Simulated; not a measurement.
MgS2O7 — electric field gradients

The cell is a computed structure from the Materials Project (it need not be an observed phase).

```yaml
crystal:
  lattice:
    - [4.90188, 0.00000, 0.00000]
    - [-1.93393, 6.66918, 0.00000]
    - [-0.68501, -0.55985, 8.16668]
  atoms:
    - { symbol: Mg, position: [0.00000, 0.50000, 0.00000] }
    - { symbol: Mg, position: [0.50000, 0.00000, 0.50000] }
    - { symbol: S, position: [0.50589, 0.64594, 0.76753] }
    - { symbol: S, position: [0.49411, 0.35406, 0.23247] }
    - { symbol: S, position: [0.13091, 0.25048, 0.68811] }
    - { symbol: S, position: [0.86909, 0.74952, 0.31189] }
    - { symbol: O, position: [0.73305, 0.56047, 0.81623] }
    - { symbol: O, position: [0.26695, 0.43953, 0.18377] }
    - { symbol: O, position: [0.34327, 0.68121, 0.89814] }
    - { symbol: O, position: [0.65673, 0.31879, 0.10186] }
    - { symbol: O, position: [0.59078, 0.81112, 0.66655] }
    - { symbol: O, position: [0.40922, 0.18888, 0.33345] }
    - { symbol: O, position: [0.28454, 0.47812, 0.63825] }
    - { symbol: O, position: [0.71546, 0.52188, 0.36175] }
    - { symbol: O, position: [0.89731, 0.19143, 0.56207] }
    - { symbol: O, position: [0.10269, 0.80857, 0.43793] }
    - { symbol: O, position: [0.34000, 0.14184, 0.67883] }
    - { symbol: O, position: [0.66000, 0.85816, 0.32117] }
    - { symbol: O, position: [0.05306, 0.27090, 0.85193] }
    - { symbol: O, position: [0.94694, 0.72910, 0.14807] }
```

Atom numbers follow the list; atoms alike are taken as one site, whose name carries the number of the first.

Level of theory: DFT, r2SCAN, plane waves and PAW, scalar-relativistic, 500 eV cutoff, Γ-centred 5×3×3 k-points, Fermi–Dirac smearing 0.02 eV.

Conventions: |V_zz| ≥ |V_yy| ≥ |V_xx|, η = (V_xx − V_yy)/V_zz, C_Q = eQV_zz/h. Directions are in the Cartesian axes of the cell vectors above, for the atom listed; none is given where the gradient is under 0.02 or η is above 0.95.

**Question.** What field gradients does the calculation give at each kind of site?

**Answer.** 

```csv
site,first atom,first shell,V_zz (10²¹ V/m²),η,"direction of V_zz (x, y, z)"
Mg1,1,6 O at 2.05–2.06 Å,-0.58,0.73,0.76 -0.14 -0.63
Mg2,2,6 O at 2.04–2.06 Å,0.16,0.55,0.00 -0.51 0.86
S3,3,4 O at 1.43–1.63 Å,7.57,0.11,0.38 0.68 0.63
S5,5,4 O at 1.43–1.64 Å,7.68,0.11,0.21 0.93 -0.30
O7,7,"1 S at 1.44 Å, 1 Mg at 2.05 Å, angle 149°",13.28,0.17,0.86 -0.40 0.31
O9,9,"1 S at 1.44 Å, 1 Mg at 2.06 Å, angle 133°",13.14,0.25,-0.67 0.09 0.74
O11,11,"1 S at 1.43 Å, 1 Mg at 2.04 Å, angle 152°",13.25,0.24,0.10 0.82 -0.57
O13,13,"2 S at 1.63–1.64 Å, angle 122°",17.02,0.81,0.35 0.91 0.23
O15,15,"1 S at 1.43 Å, 1 Mg at 2.04 Å, angle 144°",13.17,0.24,0.67 0.27 0.69
O17,17,"1 S at 1.44 Å, 1 Mg at 2.06 Å, angle 138°",13.11,0.14,0.85 -0.52 -0.09
O19,19,"1 S at 1.44 Å, 1 Mg at 2.05 Å, angle 136°",13.16,0.25,-0.38 0.05 0.92
```

At O7, O9, O11, O15, O17 and O19 V_zz points along the shorter of its two bonds, to S (within 3°) in each case.

The largest force is 0.4 eV/Å, so the atoms aren't at the calculated equilibrium and relaxing them would move these values.

The run took 46 s of wall time (46 s of CPU time) and 1.2 GiB at its peak, on 1 thread of AMD EPYC 9R14 (Zen 4) (x86_64; 2 cores open to the job, memory cap 2.5 GiB, no GPU), a shared host with a load of 0.2 a core.
